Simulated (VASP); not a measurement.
Input of a VASP 6.6.1 run:

File INCAR:

```
PREC = Accurate
ENCUT = 600
EDIFF = 1E-6
ISMEAR = 1
SIGMA = 0.1
LREAL = False
LASPH = True
NELM = 80
ALGO = Normal
ISIF = 3
LWAVE = False
LCHARG = False
GGA = PS
IBRION = 2
NSW = 90
EDIFFG = -0.01
PSTRESS = 60.0
KPAR = 2
```

KPOINTS

```
Automatic mesh
0
Gamma
  10 10 6
```

File POSCAR:

```
ZrGeSe
1.0
    3.6900000000      0.0000000000      0.0000000000
    0.0000000000      3.6900000000      0.0000000000
    0.0000000000      0.0000000000      8.2400000000
Zr Ge Se
2 2 2
Direct
    0.0000000000      0.5000000000      0.2680000000
    0.5000000000      0.0000000000      0.7320000000
    0.0000000000      0.0000000000      0.0000000000
    0.5000000000      0.5000000000      0.0000000000
    0.0000000000      0.5000000000      0.6180000000
    0.5000000000      0.0000000000      0.3820000000
```

Potentials or basis: VASP PAW PBE potentials, release 64 (Zr_sv, Ge_d, Se).

Command:

```sh
$ cat potpaw_PBE.64/Zr_sv/POTCAR potpaw_PBE.64/Ge_d/POTCAR potpaw_PBE.64/Se/POTCAR > POTCAR
$ mpirun -np 2 vasp_std > vasp.out
```

(1) Predict the relaxed volume.

(2) Predict the relaxed cell.

(3) Predict the band gap on the k mesh.

Results:

(1) 17.85 Å³/atom.

(2) a = 3.629 Å, b = 3.629 Å, c = 8.134 Å, α = 90.00°, β = 90.00°, γ = 90.00°.

(3) none (metal or under the smearing width).

Caveat: the cell is relaxed towards a set pressure, so the enthalpy falls and the energy may rise; the PAW data sets were made with another functional, which shifts forces and pressure a little.

The PBEsol cell relaxation behind this (6 atoms in its input) took 13 min of wall time on 2 MPI ranks of AMD EPYC 9R45 (Zen 5). The host was shared, so the time is rough.
